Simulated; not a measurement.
# CaCo2P2 (I4/mmm): further runs on one cell

Aim: for CaCo2P2 (I4/mmm) in the cell below, make these runs: field gradients and densities at the nuclei; the cell as listed in the source, atoms relaxed.

Computed with an electronic-structure code (DFT PBE, scalar-relativistic, plane waves, PAW, unless a step's input says otherwise).

### 1 Starting point

The structure is tetragonal, space group I4/mmm (No. 139). The conventional cell has a = 3.848 Å, b = 3.848 Å, c = 9.621 Å, α = 90.00°, β = 90.00°, γ = 90.00°. Ca (site symmetry 4/mmm) has 8 P at 3.00 Å and 8 Co at 3.08 Å as nearest neighbours. Around Co (site symmetry -4m2) lie 4 P at 2.23 Å. Around P (site symmetry 4mm) lie 4 Co at 2.23 Å and 1 P at 2.54 Å and 4 Ca at 3.00 Å.

As a file:

```xyz
10
Lattice="3.8479 0.0000 0.0000 0.0000 3.8479 0.0000 0.0000 0.0000 9.6207" Properties=species:S:1:pos:R:3 pbc="T T T"
Ca    0.0000    0.0000    0.0000
Co    1.9239    0.0000    2.4052
Co    0.0000    1.9239    2.4052
P     0.0000    0.0000    6.0824
P     0.0000    0.0000    3.5384
Ca    1.9239    1.9239    4.8103
Co    3.8479    1.9239    7.2156
Co    1.9239    3.8479    7.2156
P     1.9239    1.9239   10.8927
P     1.9239    1.9239    8.3487
```

An earlier run at PBE left this cell at 14.245 Å³/atom and 0.01 GPa (10×10×4 mesh). The large moments point both ways and cancel.

### 2 Field gradients and densities at the nuclei

File input.yaml:

```yaml
crystal:
  lattice:
    - [3.8478877037, 0.0, 0.0]
    - [0.0, 3.8478877037, 0.0]
    - [0.0, 0.0, 9.6207408142]
  atoms:
    - { symbol: Ca, position: [0.0, 0.0, 2.751e-06] }
    - { symbol: Co, position: [0.5, 0.0, 0.25], spin: 0.6 }
    - { symbol: Co, position: [0.0, 0.5, 0.25], spin: 0.6 }
    - { symbol: P, position: [0.0, 0.0, 0.632214319] }
    - { symbol: P, position: [0.0, 0.0, 0.3677854101] }
    - { symbol: Ca, position: [0.5, 0.5, 0.499997249] }
    - { symbol: Co, position: [1.0, 0.5, 0.75], spin: -0.6 }
    - { symbol: Co, position: [0.5, 1.0, 0.75], spin: -0.6 }
    - { symbol: P, position: [0.5, 0.5, 1.1322145899] }
    - { symbol: P, position: [0.5, 0.5, 0.867785681] }
basis:
  ecutwfc: 420
  ecutrho_ratio: 4
kpoints:
  mp_grid: { grid: [10, 10, 4] }
hamiltonian:
  xc: pbe
scf:
  occupations: { method: gaussian, width: 0.05 }
  lower_state_search: "off"
output:
  forces: true
  stress: true
  eigenvalues: true
  populations: true
  efg:
    contact_densities: true
    quadrupole_moments_barn: { Ca: -0.0408, Co: 0.42 }
magnetization:
  spin_polarized: true
checkpoint:
  read: start.run
  write: ck
  compress: false
  write_wavefunctions: false
  write_every: 100000
```

start.run is the folder with the converged state of an earlier run on this cell.

Started as:

```bash
> dft run input.yaml --threads 2 --pin off --max-ram 5120MiB --backend cpu --events-out ev --progress --plain --runs-dir out
```

The log of the run:

```text
Warning: RAYON_NUM_THREADS=2 ignored (pool sized by the plan → 2); use --threads N
Engine: dft, x86_64-unknown-linux-gnu
Pseudopotentials: kind: paw
Pseudopotential: Ca, paw, valence charge 10, recommended cutoff 420 eV (normal), Ca.paw
Pseudopotential: Co, paw, valence charge 17, recommended cutoff 420 eV (normal), Co.paw
Pseudopotential: P, paw, valence charge 5, recommended cutoff 420 eV (normal), P.paw
Functional definition: PBE
  parameter kappa = 0.804
  parameter beta = 0.06672455060314922
  exchange = pbe_x(kappa = kappa, mu = beta*pi^2/3)
  correlation = pbe_c(beta = beta)
Crystal: 10 atoms, lattice volume = 142.447 Å³
Basis set: ecut = 420 eV, 2801 PW (Γ), exchange–correlation on 54×54×144 points (8 copies of the dense FFT grid, shifted against one another)
Bands: 67, of which v1, the nominal top of the filled ones, is band 54 counted from 1 (53 counted from 0)
Symmetry: 16 space group operations
Space group: P4/nmm (ITA 129), of the structure as read, at distance tolerance 5.2e-5 Å
k-points: 63 of 400
Non-local potential: Ca, projectors of the file, l = 0: 3, l = 1: 2, l = 2: 2
Non-local potential: Co, projectors of the file, l = 0: 3, l = 1: 2, l = 2: 3, l = 3: 1
Non-local potential: P, projectors of the file, l = 0: 2, l = 1: 2, l = 2: 2
PAW form: soft (Blöchl's): semilocal exchange-correlation on the pseudo side does not see the compensation charge
PAW one-centre angular grid: Ca, 110 points (default); XC on 64 Gauss nodes
PAW one-centre angular grid: Co, 590 points (default); XC on 64 Gauss nodes
PAW one-centre angular grid: P, 110 points (default); XC on 64 Gauss nodes
Initial density: read from a saved state, or passed on in memory by an earlier SCF of this step, an earlier step, the calling program or the single point that the run made first
Stability of the state it starts from, as read at its close in the collinear treatment: not read negative (Ritz values of 1 − χ₀K, real part plus size of imaginary part, from 0.87 to 1.2, by its mixing steps under the symmetry group of the SCF that read it); its run was given moments
Starting moments: Σ|m| = 2.4 μB on 4 of 10 sites; this step starts from the density that it was given
Initial wavefunctions: pseudopotential atomic-orbital guess
Functional: x = pbe(κ = 0.804, μ = 0.2195149727645171), c = pbe(β = 0.06672455060314922)
the translation (0.5, 0.5, 0.5) carries every atom to within crystal.symmetry.tolerance of an atom of its element with the starting moment reversed, but both spin channels are solved: the run starts from a saved state that isn't shown to keep it, or this solve from the single point that its walk made first
iter 1 solved again at ethr=2.73e-6 eV; its pass at ethr=3.10e-3 eV (dr2=2.95e-3 eV) is discarded
SCF iter   1: F=—  HF=-27169.714452 eV  |F-HF|=—  |Δ(HF+E_count)|=         —  Δρ=9.59e-7 (↑9.13e-7 ↓9.59e-7)  dr2=2.17e-9  dr2_m=4.12e-11  M=0.000 μB ∫|m|=2.440 μB  β_m=0.30  ethr=2.73e-6  ⟨swp⟩=3.0  Hψ=57968  notcnv=0
eigensolver tolerance schedule: the retry pair's looser diagonalisation over-reported the residual by 1360456.66 of it (diagonalisation noise at an unbounded share of the residual, at the tolerance the schedule requests for it); recorded, not acted on — ethr = c·dr2/N_el stays at c = 1.0e-1
preconditioner: auto → Kerker (q_TF=auto, 2.605 Å⁻¹)  [metal: Δε(μ)=0.010 eV  Ē_g=9.691 eV  σ=0.050 eV  W_gap=0.11  n_scr=46 (ndim 8)  ℏωp=26.4 eV  f_vac=0.000  D(μ)=3.83/eV (n_scr^D=26)]
spin=Collinear: Kerker preconditioning applied to the charge; magnetization (m = ρ↑ − ρ↓) channel mixes plain (no charge-response kernel on spin).
SCF iter   2: F=—  HF=-27169.714451 eV  |F-HF|=—  |Δ(HF+E_count)|=   1.74e-6  Δρ=4.31e-7 (↑4.31e-7 ↓4.12e-7)  dr2=5.29e-10  dr2_m=1.58e-12  M=0.000 μB ∫|m|=2.440 μB  β_m=0.26  ethr=2.00e-12  ⟨swp⟩=9.4  Hψ=39729  notcnv=0
SCF iter   3: F=-27169.714451 eV  HF=-27169.714451 eV  |F-HF|=1.82e-11  |Δ(HF+E_count)|=  3.64e-11  Δρ=1.66e-7 (↑1.60e-7 ↓1.66e-7)  dr2=6.36e-11  dr2_m=7.15e-13  M=0.000 μB ∫|m|=2.440 μB  ethr=1.00e-12  ⟨swp⟩=1.0  Hψ=17425  notcnv=0
SCF 1 converged in 3 iterations: F = -27169.714451 eV  dr2 = 6.36e-11
SCF converged after 3 iterations
Magnetization: 0.0000 μB (54.0000 up, 54.0000 down)
Absolute magnetization: 2.4419 μB (∫|ρ↑−ρ↓|, with the PAW one-centre terms)
Spin contamination: 0.9856 ħ² per cell (⟨S²⟩ above its minimum at these occupations)
Per-site moments (μB) at R_I (Å): [(-8.098669629748502e-8, 1.2389458213576785), (0.5460333997841268, 0.921054718174748), (0.5460333997841265, 0.921054718174748), (-0.008759992282416324, 0.9210552637823065), (0.008760746873202243, 0.921054718174748), (-8.098669625851441e-8, 1.2389458213576785), (-0.5460225584706884, 0.9210552637823061), (-0.5460225584706883, 0.9210552637823061), (0.008760746873202097, 0.921054718174748), (-0.008759992282416498, 0.9210552637823061)]
Free energy (F): -27169.714451 eV
Harris-Foulkes:  -27169.714451 eV  (|F-HF|=1.82e-11)
Internal energy: -27169.709661 eV  (E = F + TS)
E sigma→0 (E₀):  -27169.712056 eV
Entropy (-TS):   -0.004789 eV (-0.479 meV/atom)
Fermi energy:    13.480482 eV
--- Per-component energies (eV) ---
  E_band       = -1364.208596
  E_kinetic    = 2679.455526
  E_local      = -17535.784228  (includes V_loc(G=0)·N_el)
  E_nonlocal   = 2085.575765
  E_hartree    = 7478.040090
  E_xc         = -1167.014694
  E_vxc        = -1420.749272  (∫ρ·V_xc dr)
  E_paw        = -10062.696035  (= ΣΔE_a)
  E_vpaw       = -2128.787314  (= ΣTr[D̂ρ^β])
  E_aug_tail   = 0.000323  (compensation charges beyond the density's cutoff)
  E_ewald      = -10647.286409
  E_smearing   = -0.004789  (= −TS)
  E_closure    = -0.000000  (closes the sum)
  Σ components = -27169.714451   (vs F -27169.714451, Δ=0.00e0)
--- Forces (eV/Å), atoms counted from 1 ---
  atom   1  Ca     0.00000000     0.00000000    -0.00016899
  atom   2  Co     0.00000000     0.00000000     0.00000000
  atom   3  Co     0.00000000     0.00000000     0.00000000
  atom   4  P      0.00000000     0.00000000     0.00038369
  atom   5  P      0.00000000     0.00000000    -0.00036515
  atom   6  Ca     0.00000000     0.00000000     0.00016899
  atom   7  Co     0.00000000     0.00000000     0.00000000
  atom   8  Co     0.00000000     0.00000000     0.00000000
  atom   9  P      0.00000000     0.00000000     0.00036515
  atom  10  P      0.00000000     0.00000000    -0.00038369
  max |Σ_I F_I| component: 5.42e-20 eV/Å
--- Stress (GPa, compression-positive) ---
        0.012078       0.000000       0.000000
        0.000000       0.012078       0.000000
        0.000000       0.000000       0.004965
  P = ⅓ Tr σ = 0.0097 GPa (0.097 kbar)
--- PAW observables at the nuclei: V_zz in 10²¹ V/m², potentials from the cell's mean, atoms counted from 1 ---
  atom   1  Ca V_zz =    -0.988232   η = 0.0000   by run symmetry: allowed   C_q = +0.9749 MHz
            electrostatic potential = -2220.378663 V   contact ρ = 41253.477778 e/Å³   contact ρ_s (e/Å³): all electrons -0.000007, valence -0.000007
  atom   2  Co V_zz =    -1.882778   η = 0.0000   by run symmetry: allowed   C_q = -19.1207 MHz
            electrostatic potential = -3388.071921 V   contact ρ = 114688.192067 e/Å³   contact ρ_s (e/Å³): all electrons -0.023936, valence +1.390283
  atom   3  Co V_zz =    -1.882778   η = 0.0000   by run symmetry: allowed   C_q = -19.1207 MHz
            electrostatic potential = -3388.071921 V   contact ρ = 114688.192067 e/Å³   contact ρ_s (e/Å³): all electrons -0.023936, valence +1.390283
  atom   4  P  V_zz =    +5.485787   η = 0.0000   by run symmetry: allowed
            electrostatic potential = -1498.835062 V   contact ρ = 16019.285275 e/Å³   contact ρ_s (e/Å³): all electrons -0.213275, valence -0.202280
  atom   5  P  V_zz =    +5.485794   η = 0.0000   by run symmetry: allowed
            electrostatic potential = -1498.835082 V   contact ρ = 16019.285170 e/Å³   contact ρ_s (e/Å³): all electrons +0.213283, valence +0.202287
  atom   6  Ca V_zz =    -0.988232   η = 0.0000   by run symmetry: allowed   C_q = +0.9749 MHz
            electrostatic potential = -2220.378663 V   contact ρ = 41253.477778 e/Å³   contact ρ_s (e/Å³): all electrons -0.000007, valence -0.000007
  atom   7  Co V_zz =    -1.882693   η = 0.0000   by run symmetry: allowed   C_q = -19.1198 MHz
            electrostatic potential = -3388.071895 V   contact ρ = 114688.191882 e/Å³   contact ρ_s (e/Å³): all electrons +0.023949, valence -1.390242
  atom   8  Co V_zz =    -1.882693   η = 0.0000   by run symmetry: allowed   C_q = -19.1198 MHz
            electrostatic potential = -3388.071895 V   contact ρ = 114688.191882 e/Å³   contact ρ_s (e/Å³): all electrons +0.023949, valence -1.390242
  atom   9  P  V_zz =    +5.485794   η = 0.0000   by run symmetry: allowed
            electrostatic potential = -1498.835082 V   contact ρ = 16019.285170 e/Å³   contact ρ_s (e/Å³): all electrons +0.213283, valence +0.202287
  atom  10  P  V_zz =    +5.485787   η = 0.0000   by run symmetry: allowed
            electrostatic potential = -1498.835062 V   contact ρ = 16019.285275 e/Å³   contact ρ_s (e/Å³): all electrons -0.213275, valence -0.202280
--- Band table (eV; the first three rows and the last of 126) ---
  k-point 0 ↑: bands = ["-81.8148", "-81.8033", "-81.1524", "-81.1407", "-45.2501", "-45.2501", "-45.1860", "-45.1860", "-44.9277", "-44.9140", "-44.5283", "-44.5283", "-44.4627", "-44.4627", "-44.4362", "-44.4221", "-26.8585", "-26.8580", "-7.9677", "-7.9433", "-7.9259", "-7.9259", "-7.9258", "-7.9258", "0.0505", "1.3156", "1.3294", "3.3777", "6.6314", "7.6218", "9.1261", "9.1261", "9.4215", "9.4215", "9.6295", "9.6295", "9.8222", "9.8776", "10.0579", "10.0579", "10.1606", "10.7124", "11.3549", "12.1008", "12.1298", "12.2759", "12.5162", "12.5162", "12.5899", "12.6605", "12.8875", "12.8875", "13.3054", "13.7928", "14.0684", "14.8373", "14.8373", "15.0096", "15.0105", "16.2580", "16.2580", "16.6626", "17.2814", "17.4308", "17.6163", "17.6719", "17.8367"]
  k-point 1 ↑: bands = ["-81.8149", "-81.8033", "-81.1525", "-81.1407", "-45.2501", "-45.2501", "-45.1860", "-45.1860", "-44.9277", "-44.9140", "-44.5283", "-44.5283", "-44.4627", "-44.4627", "-44.4362", "-44.4221", "-26.8585", "-26.8581", "-7.9642", "-7.9469", "-7.9259", "-7.9259", "-7.9258", "-7.9258", "0.1382", "0.7984", "1.9306", "3.1297", "6.8587", "7.5504", "9.1365", "9.1365", "9.3644", "9.3644", "9.7213", "9.7213", "9.8148", "9.8777", "10.0087", "10.0087", "10.0559", "10.7122", "11.4097", "12.0079", "12.1496", "12.2835", "12.5197", "12.5197", "12.5934", "12.6605", "12.8797", "12.8797", "12.8889", "13.7928", "14.2425", "14.9090", "14.9857", "14.9857", "15.8271", "15.9622", "15.9622", "16.7166", "17.0210", "17.4570", "17.5889", "17.9417", "18.0336"]
  k-point 2 ↑: bands = ["-81.8149", "-81.8033", "-81.1525", "-81.1406", "-45.2501", "-45.2501", "-45.1860", "-45.1860", "-44.9277", "-44.9140", "-44.5283", "-44.5283", "-44.4627", "-44.4627", "-44.4362", "-44.4221", "-26.8583", "-26.8583", "-7.9556", "-7.9555", "-7.9258", "-7.9258", "-7.9258", "-7.9258", "0.3905", "0.3977", "2.5600", "2.5792", "7.2788", "7.2827", "9.1498", "9.1498", "9.3203", "9.3203", "9.8473", "9.8526", "9.8526", "9.8778", "9.9043", "9.9043", "9.9049", "10.7121", "11.4886", "11.8731", "12.2471", "12.2865", "12.5234", "12.5234", "12.5571", "12.5957", "12.6605", "12.8718", "12.8718", "13.7928", "14.5277", "14.6909", "15.2972", "15.2972", "15.5306", "15.5306", "16.6719", "16.8077", "17.4548", "17.5122", "17.5123", "17.5325", "18.1689"]
  k-point 62 ↓: bands = ["-81.8090", "-81.8090", "-81.1466", "-81.1466", "-45.2578", "-45.2578", "-45.1798", "-45.1798", "-44.9206", "-44.9206", "-44.5365", "-44.5365", "-44.4562", "-44.4562", "-44.4290", "-44.4290", "-26.8436", "-26.8436", "-8.0338", "-8.0338", "-8.0338", "-8.0338", "-7.9125", "-7.9125", "1.6255", "1.6255", "3.2859", "3.2859", "7.0965", "7.0965", "7.2190", "7.2190", "8.7515", "8.7515", "9.5505", "9.5505", "9.6053", "9.6053", "10.3718", "10.3718", "10.9552", "10.9552", "11.0769", "11.0769", "11.4661", "11.4661", "12.0326", "12.0326", "12.0470", "12.0470", "12.2087", "12.2087", "12.4609", "12.4609", "13.0779", "13.0779", "13.9562", "13.9562", "14.1487", "14.1487", "18.5683", "18.5683", "18.6798", "18.6798", "18.8035", "18.8035", "18.8080"]
--- Löwdin populations: 10 sites ---
  site symbol       q [e]    m [muB]
     0     Ca      8.4575    -0.0000
     1     Co     16.7047     0.5333
     2     Co     16.7047     0.5333
     3      P      5.5175    -0.0511
     4      P      5.5175     0.0511
     5     Ca      8.4575    -0.0000
     6     Co     16.7047    -0.5333
     7     Co     16.7047    -0.5333
     8      P      5.5175     0.0511
     9      P      5.5175    -0.0511
  spilling = 0.020333 (of n_electrons = 108.000000)
```

Wall time 76 s (2 threads of Intel Xeon at 2.50GHz (Skylake/Cascade Lake), shared host); peak memory 1.1 GiB.

Read off: volume 14.245 Å³/atom, pressure 0.01 GPa, no gap, moments in the atoms' spheres Co 0.55, -0.55 μB.

| site | Vzz (10²¹ V/m²) | η | isotope | CQ (MHz) |
| --- | --- | --- | --- | --- |
| Ca1 | -0.988 | 0.00 | 43Ca | 0.97 |
| Co2 | -1.883 | 0.00 | 59Co | -19.12 |
| Co3 | -1.883 | 0.00 | 59Co | -19.12 |
| P4 | 5.486 | 0.00 | - | - |
| P5 | 5.486 | 0.00 | - | - |
| Ca6 | -0.988 | 0.00 | 43Ca | 0.97 |
| Co7 | -1.883 | 0.00 | 59Co | -19.12 |
| Co8 | -1.883 | 0.00 | 59Co | -19.12 |
| P9 | 5.486 | 0.00 | - | - |
| P10 | 5.486 | 0.00 | - | - |

(Continued in part 2 of 2.)
